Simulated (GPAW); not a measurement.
The system is Ti3Pt.

```
Pt Ti
1.0
     5.03000    0.00000    0.00000
     0.00000    5.03000    0.00000
     0.00000    0.00000    5.03000
Pt Ti
2 6
Direct
  0.50000 0.50000 0.50000
  0.00000 0.00000 0.00000
  0.00000 0.50000 0.25000
  0.00000 0.50000 0.75000
  0.50000 0.25000 0.00000
  0.75000 0.00000 0.50000
  0.50000 0.75000 0.00000
  0.25000 0.00000 0.50000
```

```yaml
Program: GPAW 26.7.0
Task: relaxation of cell and atoms
Functional: PBEsol
Dispersion: D3(BJ)+ATM
Potentials_or_basis: PAW data sets generated in the run's folder for this functional
Cutoff: 600 eV
Basis: pw
k_mesh: 5 × 5 × 5
Occupations: fermi-dirac, width 0.05 eV
Spin: no spin polarisation
```

At the start: pressure -9.9 GPa; volume 15.91 Å³/atom.

Problem. Where does the relaxation end?

Solution. Over 4 steps the energy falls by 25.8 meV/atom and the volume is 14.99 Å³/atom (-5.8 %); space group Pm-3n (No. 223, to 0.05 Å).

The path:
| step | energy change (eV) | largest force (eV/Å) | pressure (GPa) | volume (Å³) |
| --- | --- | --- | --- | --- |
| 1 | 0.0000 | 0.0000 | -9.88 | 127.26 |
| 2 | -0.0369 | 0.0000 | -9.11 | 126.60 |
| 3 | -0.2031 | 0.0001 | 0.74 | 119.41 |
| 4 | -0.2060 | 0.0000 | -0.04 | 119.91 |

Final structure:
```xyz
8
Lattice="4.9312 0.0000 0.0000 0.0000 4.9312 0.0000 0.0000 0.0000 4.9312" Properties=species:S:1:pos:R:3 pbc="T T T"
Pt    2.4656    2.4656    2.4656
Pt    0.0000    0.0000    0.0000
Ti    0.0000    2.4656    1.2328
Ti    0.0000    2.4656    3.6984
Ti    2.4656    1.2328    0.0000
Ti    3.6984    0.0000    2.4656
Ti    2.4656    3.6984    0.0000
Ti    1.2328    0.0000    2.4656
```

Caveat: the real-space grid changes only in steps as the cell moves; pairwise dispersion overbinds metals, which lowers pressure and volume.

The GPAW run behind this (8 atoms in its input) took 5.8 min (wall time) on one thread of Arm Neoverse V2. The host was shared with other jobs, which can slow a run.
